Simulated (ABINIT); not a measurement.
# PbF2 (Fluorocronite) (Fm-3m) in ABINIT: a series of runs

Aim: see how the results for PbF2 (Fluorocronite) move with the level of theory and the settings. Levels: PW91, BP86, BLYP, PBE. Tasks: band structure.

All numbers are computed with ABINIT 10.8.3 (patched build); they aren't measurements. Logs are shortened: lines on timing, memory, paths and dates and some standing lists are left out, and cuts for length are marked. The log counts tension as positive stress, the text compression.

## 1. Starting point

The structure is cubic, space group Fm-3m (No. 225). Conventional cell: a = 5.927 Å, b = 5.927 Å, c = 5.927 Å, α = 90.00°, β = 90.00°, γ = 90.00°. Around Pb (site symmetry m-3m) lie 8 F at 2.57 Å. F (site symmetry -43m) has 4 Pb at 2.57 Å as nearest neighbours.

## 2. Band structure, PW91

run.abi reads:

```
# Datasets: ground state, then fixed potential
ndtset 2

# Pseudopotentials
pp_dirpath "./"
pseudos "Pb.GGA_PBE-JTH.xml, F.GGA_PBE-JTH.xml"

# Structure
acell 3*1.0
rprim
     0.0000000000     5.6005057265     5.6005057265
     5.6005057265     0.0000000000     5.6005057265
     5.6005057265     5.6005057265     0.0000000000
ntypat 2
znucl 82 9
natom 3
typat 1 2 2
xred
     0.0000000000     0.0000000000     0.0000000000
     0.7500000000     0.7500000000     0.7500000000
     0.2500000000     0.2500000000     0.2500000000

# Plane-wave basis
ecut 23.0
pawecutdg 45.0

# Exchange and correlation
ixc -109134

# Bands and occupations
occopt 3
tsmear 0.05 eV

# SCF cycle
nstep 100

# Output
iomode 3
prtwf 0
prteig 0
prtebands 0
enunit 1
prtden1 1

# Dataset 1
kptopt1 1
ngkpt1 8 8 8
nshiftk1 1
shiftk1 0.0 0.0 0.0
nband1 18
tolvrs1 1.0e-9

# Dataset 2: bands along G-X-W-K-G-L-U-W-L-K
iscf2 -2
getden2 1
nband2 22
nbdbuf2 2
tolwfr2 1.0e-12
kptopt2 -9
ndivsm2 8
prteig2 1
kptbounds2
     0.0000000000     0.0000000000     0.0000000000
     0.5000000000     0.0000000000     0.5000000000
     0.5000000000     0.2500000000     0.7500000000
     0.3750000000     0.3750000000     0.7500000000
     0.0000000000     0.0000000000     0.0000000000
     0.5000000000     0.5000000000     0.5000000000
     0.6250000000     0.2500000000     0.6250000000
     0.5000000000     0.2500000000     0.7500000000
     0.5000000000     0.5000000000     0.5000000000
     0.3750000000     0.3750000000     0.7500000000
```

Potentials or basis: JTH PAW PBE v2.0.

On the command line:

```
$ abinit run.abi > log 2>&1
```

run.abo:

```text
.Version 10.8.3 of ABINIT
 DATASET    1 : space group Fm -3 m (#225); Bravais cF (face-center cubic)
================================================================================
 Values of the parameters that define the memory need for DATASET  1.
     intxc =       0    ionmov =       0      iscf =      17    lmnmax =      18
     lnmax =       6     mgfft =      36  mpssoang =       3    mqgrid =    3001
     natom =       3  nloc_mem =       2    nspden =       1   nspinor =       1
    nsppol =       1      nsym =      48    n1xccc =       1    ntypat =       2
    occopt =       3   xclevel =       2
       mpw =        1880          nfft =       46656          nkpt =          29
 PAW method is used; the additional fine FFT grid is defined by:
   mgfftf=        48    nfftf =    110592
================================================================================
================================================================================

 DATASET    2 : space group Fm -3 m (#225); Bravais cF (face-center cubic)
================================================================================
 Values of the parameters that define the memory need for DATASET  2.
     intxc =       0    ionmov =       0      iscf =      -2    lmnmax =      18
     lnmax =       6     mgfft =      36  mpssoang =       3    mqgrid =    3001
     natom =       3  nloc_mem =       2    nspden =       1   nspinor =       1
    nsppol =       1      nsym =      48    n1xccc =       1    ntypat =       2
    occopt =       3   xclevel =       2
       mpw =        1880          nfft =       46656          nkpt =         139
 PAW method is used; the additional fine FFT grid is defined by:
   mgfftf=        48    nfftf =    110592
================================================================================
================================================================================

--------------------------------------------------------------------------------
------------- Echo of variables that govern the present computation ------------
--------------------------------------------------------------------------------
 -outvars: echo values of preprocessed input variables --------
            acell      1.0000000000E+00  1.0000000000E+00  1.0000000000E+00 Bohr
              amu      2.07200000E+02  1.89984032E+01
             ecut      2.30000000E+01 Hartree
           enunit           1
           getden1          0
           getden2          1
             iscf1         17
             iscf2         -2
                       outvar_i_n : Printing only first  50 k-points.
              ixc     -109134
           jdtset        1    2
                       outvar_i_n : Printing only first  50 k-points.
           kptopt1          1
           kptopt2         -9
         kptrlatt        8    0    0      0    8    0      0    0    8
          kptrlen1     6.33624892E+01
          kptrlen2     3.00000000E+01
            natom           3
            nband1         18
            nband2         22
           nbdbuf1          0
           nbdbuf2          2
           ndtset           2
           ndivsm1          0
           ndivsm2          8
            ngfft          36      36      36
          ngfftdg          48      48      48
             nkpt1         29
             nkpt2        139
            nstep         100
             nsym          48
           ntypat           2
           occopt           3
        pawecutdg      4.50000000E+01 Hartree
         pawxcdev           0
        prtebands           0
           prteig1          0
           prteig2          1
            prtwf           0
            rprim      0.0000000000E+00  5.6005057265E+00  5.6005057265E+00
                       5.6005057265E+00  0.0000000000E+00  5.6005057265E+00
                       5.6005057265E+00  5.6005057265E+00  0.0000000000E+00
           shiftk1     0.00000000E+00  0.00000000E+00  0.00000000E+00
           shiftk2     5.00000000E-01  5.00000000E-01  5.00000000E-01
          spgroup         225
           tolvrs1     1.00000000E-09
           tolvrs2     0.00000000E+00
           tolwfr1     0.00000000E+00
[... 275 lines left out ...]
 -4.5730E-01 -1.0132E-01 -2.0190E-02 -2.0190E-02 -2.0190E-02 -2.4202E-03
 -2.4202E-03 -2.4202E-03  3.1884E-01  3.1884E-01  3.1884E-01  4.6412E-01
  6.2894E-01  6.2894E-01  7.1502E-01  7.1772E-01
 Non-SCF case, kpt    2 (  0.02174  0.00000  0.02174), residuals and eigenvalues=
  1.58E-13  9.73E-13  2.43E-13  1.94E-13  2.00E-13  9.25E-13  6.99E-13  1.67E-13
  2.47E-13  6.78E-13  2.01E-13  9.36E-13  7.27E-13  2.49E-13  2.66E-13  2.63E-13
[... 1087 lines left out ...]
  4.49E-13  7.80E-13  2.02E-13  1.96E-13  2.27E-13  3.98E-13  1.54E-13  4.87E-13
  2.32E-13  1.62E-13  2.07E-13  9.51E-13  6.10E-10  2.61E-09
 -6.9206E-01 -6.9095E-01 -4.5818E-01 -4.5692E-01 -4.5659E-01 -4.5445E-01
 -4.5257E-01 -1.6322E-01 -5.7179E-02 -5.0368E-02 -7.7053E-03  6.8533E-03
  1.2492E-02  6.8598E-02  2.6950E-01  3.1218E-01  3.5921E-01  4.3905E-01
  6.2891E-01  6.4523E-01  6.8616E-01  6.9200E-01
 Non-SCF case, kpt  139 (  0.37500  0.37500  0.75000), residuals and eigenvalues=
  6.89E-13  7.95E-13  9.65E-13  5.61E-13  5.30E-13  3.95E-13  7.67E-13  8.28E-13
  3.69E-13  5.35E-13  8.51E-13  8.33E-13  6.60E-13  8.70E-13  4.11E-13  5.21E-13
  3.37E-13  9.38E-13  7.99E-13  7.20E-13  1.17E-07  8.90E-09
 -6.9221E-01 -6.9077E-01 -4.5822E-01 -4.5683E-01 -4.5656E-01 -4.5459E-01
 -4.5239E-01 -1.6382E-01 -5.7752E-02 -5.1642E-02 -5.6064E-03  7.6485E-03
  1.2748E-02  6.8430E-02  2.6573E-01  3.1590E-01  3.5949E-01  4.3501E-01
  6.3516E-01  6.4032E-01  6.8808E-01  6.9097E-01

--- !ResultsGS
iteration_state: {dtset: 2, }
comment   : Summary of ground state results
lattice_vectors:
- [  0.0000000,   5.6005057,   5.6005057, ]
- [  5.6005057,   0.0000000,   5.6005057, ]
- [  5.6005057,   5.6005057,   0.0000000, ]
lattice_lengths: [   7.92031,    7.92031,    7.92031, ]
lattice_angles: [ 60.000,  60.000,  60.000, ] # degrees, (23, 13, 12)
lattice_volume:   3.5132717E+02
convergence: {deltae:  0.000E+00, res2:  0.000E+00, residm:  9.996E-13, diffor:  0.000E+00, }
etotal    :  -1.10214371E+02
entropy   :   0.00000000E+00
fermie    :   1.85331483E-01
cartesian_stress_tensor: null
pressure_GPa: null
xred      :
- [  0.0000E+00,   0.0000E+00,   0.0000E+00, Pb]
- [  7.5000E-01,   7.5000E-01,   7.5000E-01,  F]
- [  2.5000E-01,   2.5000E-01,   2.5000E-01,  F]
cartesian_forces: null
force_length_stats: {min: null, max: null, mean: null, }
...

 Integrated electronic density in atomic spheres:
 ------------------------------------------------
 Atom  Sphere_radius  Integrated_density
    1        2.40264         11.24588193
    2        1.40289          5.62534802
    3        1.40289          5.62534802

================================================================================

 ----iterations are completed or convergence reached----

 Mean square residual over all n,k,spin=   47.483E-14; max=  99.960E-14
 reduced coordinates (array xred) for    3 atoms
       0.000000000000      0.000000000000      0.000000000000
       0.750000000000      0.750000000000      0.750000000000
       0.250000000000      0.250000000000      0.250000000000

 cartesian coordinates (angstrom) at end:
    1      0.00000000000000     0.00000000000000     0.00000000000000
    2      4.44548999697745     4.44548999697745     4.44548999697745
    3      1.48182999899248     1.48182999899248     1.48182999899248
 length scales=  1.000000000000  1.000000000000  1.000000000000 bohr
              =  0.529177210544  0.529177210544  0.529177210544 angstroms
 Eigenvalues (   eV  ) for nkpt= 139  k points:
 kpt#   1, nband= 22, wtk=  1.00000, kpt=  0.0000  0.0000  0.0000 (reduced coord)
 -19.14933  -18.52965  -12.49984  -12.49984  -12.49984  -12.44390  -12.44390   -2.75703
  -0.54940   -0.54940   -0.54940   -0.06586   -0.06586   -0.06586    8.67600    8.67600
   8.67600   12.62936   17.11426   17.11426   19.45663   19.53027
 kpt#   2, nband= 22, wtk=  1.00000, kpt=  0.0217  0.0000  0.0217 (reduced coord)
 -19.14809  -18.53082  -12.49945  -12.49945  -12.49869  -12.44406  -12.44379   -2.76926
  -0.55716   -0.55716   -0.54565   -0.06177   -0.06177   -0.05411    8.64677    8.68218
   8.68218   12.67345   17.06426   17.11869   19.43598   19.46606
 kpt#   3, nband= 22, wtk=  1.00000, kpt=  0.0435  0.0000  0.0435 (reduced coord)
 -19.14439  -18.53423  -12.49829  -12.49829  -12.49527  -12.44451  -12.44347   -2.80520
  -0.57966   -0.57966   -0.53428   -0.05017   -0.05017   -0.01962    8.56330    8.70055
   8.70055   12.80054   16.92561   17.13200   19.37356   19.46069
 kpt#   4, nband= 22, wtk=  1.00000, kpt=  0.0652  0.0000  0.0652 (reduced coord)
 -19.13826  -18.53974  -12.49635  -12.49635  -12.48965  -12.44523  -12.44292   -2.86269
  -0.61493   -0.61493   -0.51546   -0.03265   -0.03265    0.03567    8.43625    8.73060
   8.73060   12.99676   16.72465   17.15417   19.34133   19.49771
 kpt#   5, nband= 22, wtk=  1.00000, kpt=  0.0870  0.0000  0.0870 (reduced coord)
[... 525 lines left out ...]
  -1.50459   -1.28406   -0.33304    0.13363    0.29969    1.86668    7.45912    8.40883
   9.74637   12.24785   16.76317   17.76227   18.59280   18.95686
 kpt# 137, nband= 22, wtk=  1.00000, kpt=  0.3929  0.3929  0.7143 (reduced coord)
 -18.82932  -18.80518  -12.46661  -12.43741  -12.42397  -12.36539  -12.31869   -4.41736
  -1.53355   -1.32998   -0.27007    0.16163    0.32425    1.86771    7.41506    8.42656
   9.76253   12.08427   16.93765   17.67970   18.62070   18.88343
 kpt# 138, nband= 22, wtk=  1.00000, kpt=  0.3839  0.3839  0.7321 (reduced coord)
 -18.83179  -18.80162  -12.46771  -12.43332  -12.42432  -12.36630  -12.31510   -4.44134
  -1.55593   -1.37058   -0.20967    0.18649    0.33993    1.86664    7.33341    8.49480
   9.77470   11.94713   17.11352   17.55751   18.67137   18.83023
 kpt# 139, nband= 22, wtk=  1.00000, kpt=  0.3750  0.3750  0.7500 (reduced coord)
 -18.83602  -18.79671  -12.46889  -12.43090  -12.42353  -12.36990  -12.31003   -4.45782
  -1.57152   -1.40524   -0.15256    0.20813    0.34689    1.86207    7.23100    8.59604
   9.78216   11.83717   17.28370   17.42394   18.72364   18.80223

== END DATASET(S) ==============================================================
================================================================================

 -outvars: echo values of variables after computation  --------
            acell      1.0000000000E+00  1.0000000000E+00  1.0000000000E+00 Bohr
           etotal1    -1.1021437148E+02
            fcart1    -6.2602354838E-32 -0.0000000000E+00 -0.0000000000E+00
                       3.1301177419E-32  9.3903532258E-32 -9.3903532258E-32
                       3.1301177419E-32 -9.3903532258E-32  9.3903532258E-32
            rprim      0.0000000000E+00  5.6005057265E+00  5.6005057265E+00
                       5.6005057265E+00  0.0000000000E+00  5.6005057265E+00
                       5.6005057265E+00  5.6005057265E+00  0.0000000000E+00
           strten1    -6.8106599414E-05 -6.8106599414E-05 -6.8106599414E-05
                       0.0000000000E+00  0.0000000000E+00  0.0000000000E+00
           xangst      0.0000000000E+00  0.0000000000E+00  0.0000000000E+00
                       4.4454899970E+00  4.4454899970E+00  4.4454899970E+00
                       1.4818299990E+00  1.4818299990E+00  1.4818299990E+00
             xred      0.0000000000E+00  0.0000000000E+00  0.0000000000E+00
                       7.5000000000E-01  7.5000000000E-01  7.5000000000E-01
                       2.5000000000E-01  2.5000000000E-01  2.5000000000E-01
 Calculation completed.
```

Run time: 4.1 min. Hardware: 1 thread of Arm Neoverse V1, shared host; peak memory 0.2 GiB.

What came out:

* Free energy: -2999.0858 eV
* Pressure: 2.0 GPa
* Band gap on the k mesh: 4.44 eV, indirect (least direct gap 4.58 eV)
* Band gap along the path: 4.44 eV, indirect (least direct gap 4.58 eV)
* Valence electrons inside the program's atomic spheres: Pb 11.25; F 5.63

Levels at the corners of the path, in eV from the valence-band top:
| point | band 10 | band 11 | band 12 | band 13 | band 14 | band 15 | band 16 | band 17 | band 18 | band 19 |
| --- | --- | --- | --- | --- | --- | --- | --- | --- | --- | --- |
| Γ | -2.44 | -2.44 | -1.96 | -1.96 | -1.96 | 6.78 | 6.78 | 6.78 | 10.73 | 15.22 |
| X | -3.53 | -1.54 | -1.53 | -1.53 | -0.14 | 4.44 | 7.90 | 7.90 | 9.08 | 14.27 |
| W | -2.66 | -2.66 | -1.60 | -1.47 | 0.00 | 6.07 | 6.07 | 7.52 | 10.25 | 14.61 |
| K | -3.30 | -2.05 | -1.69 | -1.55 | -0.03 | 5.34 | 6.70 | 7.89 | 9.94 | 15.39 |
| Γ | -2.44 | -2.44 | -1.96 | -1.96 | -1.96 | 6.78 | 6.78 | 6.78 | 10.73 | 15.22 |
| L | -2.66 | -2.66 | -2.12 | -2.12 | -0.03 | 5.06 | 7.67 | 7.67 | 13.32 | 13.83 |
| U | -3.30 | -2.05 | -1.69 | -1.55 | -0.03 | 5.34 | 6.70 | 7.89 | 9.94 | 15.39 |
| W | -2.66 | -2.66 | -1.60 | -1.47 | 0.00 | 6.07 | 6.07 | 7.52 | 10.25 | 14.61 |
| L | -2.66 | -2.66 | -2.12 | -2.12 | -0.03 | 5.06 | 7.67 | 7.67 | 13.32 | 13.83 |
| K | -3.30 | -2.05 | -1.69 | -1.55 | -0.03 | 5.34 | 6.70 | 7.89 | 9.94 | 15.39 |

Caveat: the PAW data sets were made with another functional, which shifts forces and pressure a little; spin-orbit coupling is left out, which as a rule narrows the gap of such compounds by several tenths of an eV.

## 3. Band structure, BP86

Changes to run.abi since step 2:

```diff
@@ -8,7 +8,7 @@
 # Structure
-acell 3*1.0
+acell 4.1912481663 4.1912481663 4.1912481663 Angstrom
 rprim
-     0.0000000000     5.6005057265     5.6005057265
-     5.6005057265     0.0000000000     5.6005057265
-     5.6005057265     5.6005057265     0.0000000000
+     0.0000000000     0.7071067812     0.7071067812
+     0.7071067812     0.0000000000     0.7071067812
+     0.7071067812     0.7071067812     0.0000000000
 ntypat 2
@@ -27,3 +27,3 @@
 # Exchange and correlation
-ixc -109134
+ixc -106132
 
@@ -31,3 +31,3 @@
 occopt 3
-tsmear 0.05 eV
+tsmear 0.00183747
 
@@ -59,4 +59,5 @@
 kptopt2 -9
-ndivsm2 8
+ndivsm2 5
 prteig2 1
+prtvol2 -3
 kptbounds2
```

Potentials or basis: JTH PAW PBE v2.0.

On the command line:

```
$ abinit run.abi > log 2>&1
```

run.abo:

```text
.Version 10.8.3 of ABINIT
 DATASET    1 : space group Fm -3 m (#225); Bravais cF (face-center cubic)
================================================================================
 Values of the parameters that define the memory need for DATASET  1.
     intxc =       0    ionmov =       0      iscf =      17    lmnmax =      18
     lnmax =       6     mgfft =      36  mpssoang =       3    mqgrid =    3001
     natom =       3  nloc_mem =       2    nspden =       1   nspinor =       1
    nsppol =       1      nsym =      48    n1xccc =       1    ntypat =       2
    occopt =       3   xclevel =       2
       mpw =        1880          nfft =       46656          nkpt =          29
 PAW method is used; the additional fine FFT grid is defined by:
   mgfftf=        48    nfftf =    110592
================================================================================
================================================================================

 DATASET    2 : space group Fm -3 m (#225); Bravais cF (face-center cubic)
[... 1422 lines left out ...]
   9.68310   11.69737   17.15689   17.32274   18.60892   18.71664

== END DATASET(S) ==============================================================
================================================================================

 -outvars: echo values of variables after computation  --------
            acell      7.9203111600E+00  7.9203111600E+00  7.9203111600E+00 Bohr
           etotal1    -1.1014007886E+02
            fcart1     3.4431295137E-31 -1.5650588699E-31  9.3903532191E-32
                       1.5650588699E-31  3.1301177397E-32 -9.3903532191E-32
                      -5.0081883835E-31  1.2520470959E-31  1.0947644253E-47
            rprim      0.0000000000E+00  7.0710678120E-01  7.0710678120E-01
                       7.0710678120E-01  0.0000000000E+00  7.0710678120E-01
                       7.0710678120E-01  7.0710678120E-01  0.0000000000E+00
           strten1    -6.9052730705E-05 -6.9052730705E-05 -6.9052730705E-05
                       0.0000000000E+00  0.0000000000E+00  0.0000000000E+00
           xangst      0.0000000000E+00  0.0000000000E+00  0.0000000000E+00
                       4.4454900001E+00  4.4454900001E+00  4.4454900001E+00
                       1.4818300000E+00  1.4818300000E+00  1.4818300000E+00
             xred      0.0000000000E+00  0.0000000000E+00  0.0000000000E+00
                       7.5000000000E-01  7.5000000000E-01  7.5000000000E-01
                       2.5000000000E-01  2.5000000000E-01  2.5000000000E-01
 Calculation completed.
```

It took 2.8 min on 1 thread of Arm Neoverse V1, shared host; peak memory 0.16 GiB.

Results:

* Free energy: -2997.0642 eV
* Pressure: 2.0 GPa
* Band gap on the k mesh: 4.41 eV, indirect (least direct gap 4.55 eV)
* Band gap along the path: 4.41 eV, indirect (least direct gap 4.55 eV)
* Valence electrons inside the program's atomic spheres: Pb 11.25; F 5.62

Levels at the corners of the path, in eV from the valence-band top:
```csv
point,band 11,band 12,band 13,band 14,band 15,band 16,band 17,band 18
Γ,-2.44,-1.96,-1.96,-1.96,6.75,6.75,6.75,10.67
X,-1.53,-1.53,-1.53,-0.15,4.41,7.89,7.89,9.02
W,-2.66,-1.59,-1.47,0.00,6.05,6.05,7.50,10.19
K,-2.04,-1.68,-1.54,-0.03,5.31,6.68,7.87,9.89
Γ,-2.44,-1.96,-1.96,-1.96,6.75,6.75,6.75,10.67
L,-2.66,-2.11,-2.11,-0.03,5.03,7.65,7.65,13.26
U,-2.04,-1.68,-1.54,-0.03,5.31,6.68,7.87,9.89
W,-2.66,-1.59,-1.47,0.00,6.05,6.05,7.50,10.19
L,-2.66,-2.11,-2.11,-0.03,5.03,7.65,7.65,13.26
K,-2.04,-1.68,-1.54,-0.03,5.31,6.68,7.87,9.89
```

Caveat: the PAW data sets were made with another functional, which shifts forces and pressure a little; spin-orbit coupling is left out, which as a rule narrows the gap of such compounds by several tenths of an eV.

(Part 1 of 2 ends here.)
